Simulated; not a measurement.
## Au: equation of state with LDA

The system is Au.

```
CELL_PARAMETERS angstrom
1.41131 -2.55593 0.00000
1.41131 2.55593 0.00000
0.00000 0.00000 4.89317
ATOMIC_POSITIONS crystal
Au 0.33467 0.66533 0.25000
Au 0.66533 0.33467 0.75000
```

This isn't the form of Au at room conditions, which is fcc.

```yaml
Program: an electronic-structure code
Task: equation of state
Functional: LDA
Potentials_or_basis: all-electron LAPW, scalar-relativistic
Basis_error_allowed: 0.001 eV/atom
k_mesh: 11 × 11 × 6
Occupations: fermi-dirac, width 0.05 eV
Spin: no spin polarisation
```

The equilibrium volume is 16.63 Å³/atom (rough: see the caveat). The bulk modulus at fixed shape and positions is 192 GPa (rough).

Energy against volume, from the lowest point:
| volume (Å³/atom) | energy (meV/atom) |
| --- | --- |
| 16.592 | 0.00 |
| 16.945 | 3.45 |
| 17.298 | 14.80 |
| 17.651 | 32.96 |
| 18.004 | 57.02 |
| 18.357 | 86.15 |
| 18.710 | 119.65 |

All runs of the series together: 11 min on 1 thread of Arm Neoverse N1 (shared host).

Caveat: the minimum lies near or beyond the end of the volumes run; the cell was scaled at fixed shape and fractional positions, which overstates the stiffness of a crystal with free parameters, most of all of layers and chains. The run has no spin-orbit coupling, so splittings on Au are missing.
